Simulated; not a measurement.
**Ga: one cell under several functionals**

How much do pressure and electronic structure of Ga hang on the functional? The cell is held and solved under PBEsol, r²SCAN, PBE. Some runs scale the volume too.

Computed with an electronic-structure code (DFT, scalar-relativistic, functionals as named in each step, unless a step's input says otherwise).

**1. Starting point**

The structure is tetragonal, space group I4/mmm (No. 139). The conventional cell has a = 2.769 Å, b = 2.769 Å, c = 4.622 Å, α = 90.00°, β = 90.00°, γ = 90.00°. Ga (site symmetry 4/mmm) has 12 Ga at 2.77 to 3.03 Å as nearest neighbours.

Structure file:

```
Ga
1.0
    -1.38440    1.38440    2.31122
     1.38440   -1.38440    2.31122
     1.38440    1.38440   -2.31122
Ga
1
Direct
  0.00000 0.00000 0.00000
```

**2. PBEsol, LAPW**

Input file input.yaml:

```yaml
crystal:
  lattice:
    - [-1.3843987196, 1.3843987196, 2.3112238365]
    - [1.3843987196, -1.3843987196, 2.3112238365]
    - [1.3843987196, 1.3843987196, -2.3112238365]
  atoms:
    - { symbol: Ga, position: [0.0, 0.0, 0.0] }
kpoints:
  mp_grid: { grid: [18, 18, 18] }
  band_path:
    path:
      - [0.0, 0.0, 0.0]
      - [0.0, 0.0, 0.5]
      - [0.25, 0.25, 0.25]
      - [0.0, 0.5, 0.0]
      - [0.0, 0.0, 0.0]
      - [0.5, 0.5, -0.5]
      - [0.3396970935, 0.6603029065, -0.3396970935]
      - [-0.3396970935, 0.3396970935, 0.3396970935]
      - [0.0, 0.0, 0.0]
    npoints: 5
scf:
  occupations: { method: fermi_dirac, width: 0.05 }
hamiltonian:
  xc: pbesol
  pseudopotentials: { kind: all_electron, lapw: { basis_error: 0.0005 } }
output:
  forces: true
  stress: true
  eigenvalues: true
```

**3. PBEsol, PAW**

input.yaml: that of step 2 with these lines changed.

```diff
@@ -25,3 +25,3 @@
   xc: pbesol
-  pseudopotentials: { kind: all_electron, lapw: { basis_error: 0.0005 } }
+  pseudopotentials: { kind: paw }
 output:
@@ -30 +30,2 @@
   eigenvalues: true
+  efg: { contact_densities: true }
```

**4. r²SCAN, LAPW**

input.yaml: that of step 3 with these lines changed.

```diff
@@ -24,4 +24,4 @@
 hamiltonian:
-  xc: pbesol
-  pseudopotentials: { kind: paw }
+  xc: r2scan
+  pseudopotentials: { kind: all_electron, lapw: { basis_error: 0.0005 } }
 output:
@@ -30,2 +30 @@
   eigenvalues: true
-  efg: { contact_densities: true }
```

**5. r²SCAN, PAW**

input.yaml: that of step 4 with these lines changed.

```diff
@@ -25,3 +25,3 @@
   xc: r2scan
-  pseudopotentials: { kind: all_electron, lapw: { basis_error: 0.0005 } }
+  pseudopotentials: { kind: paw }
 output:
@@ -30 +30,2 @@
   eigenvalues: true
+  efg: { contact_densities: true }
```

**6. r²SCAN, LAPW, volume × 1.04**

Input file input.yaml:

```yaml
crystal:
  lattice:
    - [-1.4026165814, 1.4026165814, 2.3416381643]
    - [1.4026165814, -1.4026165814, 2.3416381643]
    - [1.4026165814, 1.4026165814, -2.3416381643]
  atoms:
    - { symbol: Ga, position: [0.0, 0.0, 0.0] }
kpoints:
  mp_grid: { grid: [18, 18, 18] }
scf:
  occupations: { method: fermi_dirac, width: 0.05 }
hamiltonian:
  xc: r2scan
  pseudopotentials: { kind: all_electron, lapw: { basis_error: 0.0005 } }
output:
  forces: true
  stress: true
  eigenvalues: true
```

**7. r²SCAN, PAW, volume × 1.04**

input.yaml: that of step 6 with these lines changed.

```diff
@@ -13,3 +13,3 @@
   xc: r2scan
-  pseudopotentials: { kind: all_electron, lapw: { basis_error: 0.0005 } }
+  pseudopotentials: { kind: paw }
 output:
@@ -18 +18,2 @@
   eigenvalues: true
+  efg: { contact_densities: true }
```

**8. PBE, LAPW**

Input file input.yaml:

```yaml
crystal:
  lattice:
    - [-1.3843987196, 1.3843987196, 2.3112238365]
    - [1.3843987196, -1.3843987196, 2.3112238365]
    - [1.3843987196, 1.3843987196, -2.3112238365]
  atoms:
    - { symbol: Ga, position: [0.0, 0.0, 0.0] }
kpoints:
  mp_grid: { grid: [18, 18, 18] }
  band_path:
    path:
      - [0.0, 0.0, 0.0]
      - [0.0, 0.0, 0.5]
      - [0.25, 0.25, 0.25]
      - [0.0, 0.5, 0.0]
      - [0.0, 0.0, 0.0]
      - [0.5, 0.5, -0.5]
      - [0.3396970935, 0.6603029065, -0.3396970935]
      - [-0.3396970935, 0.3396970935, 0.3396970935]
      - [0.0, 0.0, 0.0]
    npoints: 5
scf:
  occupations: { method: fermi_dirac, width: 0.05 }
hamiltonian:
  xc: pbe
  pseudopotentials: { kind: all_electron, lapw: { basis_error: 0.0005 } }
output:
  forces: true
  stress: true
  eigenvalues: true
```

**9. PBE, PAW**

input.yaml: that of step 8 with these lines changed.

```diff
@@ -25,3 +25,3 @@
   xc: pbe
-  pseudopotentials: { kind: all_electron, lapw: { basis_error: 0.0005 } }
+  pseudopotentials: { kind: paw }
 output:
@@ -30 +30,2 @@
   eigenvalues: true
+  efg: { contact_densities: true }
```

(Steps that only read results are left out.)

Q: Predict the outcome of this session. Wanted: pressure, PBEsol; pressure, r²SCAN; pressure, PBE; pressure, r²SCAN, LAPW, volume × 1.04.

The runs gave:

| quantity | value |
| --- | --- |
| pressure, PBEsol (LAPW) | 0.17 GPa |
| pressure, r²SCAN (LAPW) | 0.59 GPa |
| pressure, PBE (LAPW) | 3.98 GPa |
| pressure, r²SCAN, LAPW, volume × 1.04 | -1.55 GPa |

**Reading.** At the same cell the pressure rises in the order PBEsol (0.2 GPa) < r²SCAN (0.6 GPa) < PBE (4.0 GPa) (LAPW): the lower it is, the smaller the cell that the functional wants. A straight line through the two r²SCAN volumes puts zero pressure near 17.91 Å³/atom. Over the pairs set side by side here (PBEsol, r²SCAN, r²SCAN, PBE), PAW stays within 0.03 GPa of LAPW.

Run times: 8 timed runs behind this took 7.8 to 38 s of wall time each (median 26 s), on one thread (processor not recorded). The program was a development build.
